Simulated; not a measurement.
Property card for CsCdCl3

Method: DFT r2SCAN, scalar-relativistic, plane waves, PAW.

Cutoff 500 eV; k points 6×6×6 on the computed 5-atom cell (Γ-centred); Gaussian smearing, width 0.02 eV; no spin polarisation.

The structure is relaxed at this level of theory with its symmetry kept. Whether it is the stable form of this composition wasn't checked.

The structure is cubic, space group Pm-3m (No. 221). Conventional cell: a = 5.257 Å, b = 5.257 Å, c = 5.257 Å, α = 90.00°, β = 90.00°, γ = 90.00°. Cs (site symmetry m-3m) is surrounded by 12 Cl at 3.72 Å. Cd (site symmetry m-3m) is surrounded by 6 Cl at 2.63 Å. Cl (site symmetry 4/mmm) has 2 Cd at 2.63 Å as nearest neighbours.

| Property | Result |
| --- | --- |
| Volume per atom | 29.06 Å³ |
| Formation energy from the elements' standard states (uncorrected) | -1.795 eV/atom |
| Generalised Kohn–Sham band gap | 2.48 eV, indirect from R to Γ |
| Löwdin character of the top 1 eV of the valence band | Cl 3p 97 % |
| Löwdin character of the lowest 1 eV of the conduction band | Cd 5s 73 %, Cl 3s 10 %, Cl 3p 10 %, unprojected 5 % |
| Electron masses at the edge by Cartesian direction of the standard setting (m_e; degenerate bands sorted by energy; no spin-orbit coupling) | x: 0.27; y: 0.27; z: 0.27 |
| Hole masses at the edge by Cartesian direction of the standard setting (m_e; degenerate bands sorted by energy; no spin-orbit coupling) | x: over 30, 0.31; y: over 30, 0.31; z: over 30, 0.31 |
| Bulk modulus | 36 GPa |
| Its pressure derivative | 4.9 |
| Electronic dielectric constant xx, yy, zz of the standard setting (independent particles) | 3.3, 3.3, 3.3 |
| Bader charges (e) | Cs (1 in the cell) 0.88, Cd (1 in the cell) 1.25, Cl (3 in the cell) -0.71 |

Spin-orbit coupling is left out, which matters for the bands of heavy elements.

Symmetry holds off the tilts and polar distortions that many cubic perovskites undergo.

Timing: 14 of the runs behind this took 11 s to 2.8 min of wall time each (median 15 s), on one thread of Arm Neoverse V1 (where recorded). Of these: r2SCAN single point (8 runs), 13 to 77 s each; r2SCAN cell relaxation, 33 s. Launch command of the longest: `dft run input.yaml --threads 1 --pin off --max-ram 2560MiB --backend cpu --events-out ev --progress --plain --runs-dir out`. Each time covers all that its run computed. Some hosts were shared, and the program was a development build.
